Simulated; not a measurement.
Debugging cell relaxations under several functionals of CaZn₂Sb₂, space group P-3m1 (unnamed code through its Python package).

`cazn2sb2.py`
```python
import warnings

import dft as az
import numpy as np

def edges_and_angles(cell):
    cell = np.asarray(cell)
    a, b, c = np.linalg.norm(cell, axis=1)
    cosines = cell[1] @ cell[2] / (b * c), cell[0] @ cell[2] / (a * c), cell[0] @ cell[1] / (a * b)
    return (a, b, c, *np.degrees(np.arccos(cosines)))

warnings.simplefilter("ignore", az.DeckWarning)

system = (
    az.Lattice.from_parameters(4.441, 4.441, 7.464, alpha=90.0, beta=90.0, gamma=120.0)
    .atom("Ca", [0.0, 0.0, 0.0])
    .atom("Zn", [1 / 3, 2 / 3, 0.6307])
    .atom("Zn", [2 / 3, 1 / 3, 0.3693])
    .atom("Sb", [1 / 3, 2 / 3, 0.2571])
    .atom("Sb", [2 / 3, 1 / 3, 0.7429])
)

calc = (
    system.calculation()
    .occupations("fixed")
    .kpoints(density=2.7)
    .relax(cell=True, max_steps=60)
)

levels = [("lda", "none"), ("blyp", "d3bj"), ("pbesol", "none")]
print("level            a       b       c    alpha   beta  gamma  V/atom  steps")
for name, dispersion in levels:
    seen = []
    run = calc.functional(name, dispersion=dispersion).session().plan()
    result = run.execute(on_event=lambda e: seen.append(e) if e["event"] == "relax_step" else None)
    cell = result.lattice.cell_ang
    label = name if dispersion == "none" else f"{name}+{dispersion}"
    print("{:13s} {:7.4f} {:7.4f} {:7.4f} {:6.2f} {:6.2f} {:6.2f}".format(label, *edges_and_angles(cell)), f"{abs(np.linalg.det(cell)) / len(result.lattice.sites):7.3f} {len(seen):5d}")
```

```console
$ python cazn2sb2.py
level            a       b       c    alpha   beta  gamma  V/atom  steps
RunWarning: iter 1: σ=0 fill of 32 bands saw a band overlap (occupied 8.7087 eV > unoccupied 8.4128 eV) — on an unconverged iterate often a transient of an unconverged empty band; one that stands at the close is told there (band_overlap_at_count); if the run fails to converge, the spectrum is likely genuinely metallic [...]
RunWarning: the bands overlap at the fill by count (32 filled at each k-point of a channel): the highest filled level, 9.627665 eV at k-index 0, stands 0.2258 eV over the lowest empty one, 9.401826 eV at k-index 1, so that a fill of the lowest levels lies lower and no gap is reported. A metal, or a carrier in a host's [...]
lda            4.3694  4.3694  7.1885  90.00  90.00 120.00  23.770     6
blyp+d3bj      4.4097  4.4097  7.2510  90.00  90.00 120.00  24.422     6
pbesol         4.4246  4.4246  7.2950  90.00  90.00 120.00  24.736     6
```
(Warnings from the package without file and line, shortened, repeats left out.)

The script ran to its end, but the result can't be trusted. Why?

The fault: fixed occupations, though the bands overlap at this level of theory. The correction:

```diff
--- before
+++ after
@@ -24,3 +24,3 @@
     system.calculation()
-    .occupations("fixed")
+    .occupations("fermi_dirac", width=0.05)
     .kpoints(density=2.7)
```

With that change:

Running `python cazn2sb2.py` prints:
```text
level            a       b       c    alpha   beta  gamma  V/atom  steps
lda            4.3827  4.3827  7.1627  90.00  90.00 120.00  23.830     5
blyp+d3bj      4.4267  4.4267  7.2156  90.00  90.00 120.00  24.490     6
pbesol         4.4380  4.4380  7.2656  90.00  90.00 120.00  24.786     6
```

Reading the output:
- BLYP and dispersion corrections can be off by several per cent in the lattices of metals, and by several GPa in the pressure at a fixed cell.
- The mesh is modest for a metal, so energies can be off by several to tens of meV an atom and pressures by half a GPa or more; differences at equal mesh fare better.
- The structure is a deposited one; some such entries were measured under pressure or heat, so a shift against it needn't be the functional's error alone.
- Wall time of the script: 66 s on 1 thread of Arm Neoverse V1, on a shared host, peak memory 0.51 GiB.

(Lines on the test bed's own set-up are left out of the output.)
